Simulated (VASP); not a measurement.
Input of a VASP 6.6.1 run:

INCAR

```
  PREC = Accurate
  ENCUT = 600
  EDIFF = 1E-6
  ISMEAR = 1
  SIGMA = 0.1
  LREAL = F
  LASPH = T
  NELM = 80
  ALGO = Normal
  ISIF = 3
  LWAVE = F
  LCHARG = F
  GGA = PE
  IBRION = 2
  NSW = 90
  EDIFFG = -0.01
  KPAR = 4
```

Contents of KPOINTS:

```
Automatic mesh
0
Gamma
  9 9 10
```

POSCAR

```
NiMoP
1.0
    5.8610000000      0.0000000000      0.0000000000
   -2.9305000000      5.0757748916      0.0000000000
    0.0000000000      0.0000000000      3.7040000000
Ni Mo P
3 3 3
Direct
    0.2503400000      0.0000000000      0.0000000000
    0.7496600000      0.7496600000      0.0000000000
    0.0000000000      0.2503400000      0.0000000000
    0.5864700000      0.0000000000      0.5000000000
    0.4135300000      0.4135300000      0.5000000000
    0.0000000000      0.5864700000      0.5000000000
    0.3333333333      0.6666666667      0.0000000000
    0.6666666667      0.3333333333      0.0000000000
    0.0000000000      0.0000000000      0.5000000000
```

Potentials or basis: VASP PAW PBE potentials, release 64 (Ni, Mo_sv, P).

Launch:

```console
$ cat potpaw_PBE.64/Ni/POTCAR potpaw_PBE.64/Mo_sv/POTCAR potpaw_PBE.64/P/POTCAR > POTCAR
$ mpirun -np 4 vasp_std > vasp.out
```

(1) Estimate the relaxed cell.

(2) What does it give for the band gap on the k mesh?

## Answers

(1) a = 5.858 Å, b = 5.858 Å, c = 3.747 Å, α = 90.00°, β = 90.00°, γ = 120.00°.

(2) none (metal or under the smearing width).

The PBE cell relaxation behind this (9 atoms in its input) needed 6.6 min of wall time on 4 MPI ranks of Intel Xeon 6975P-C (Granite Rapids). The host was shared with other jobs, which can slow a run.
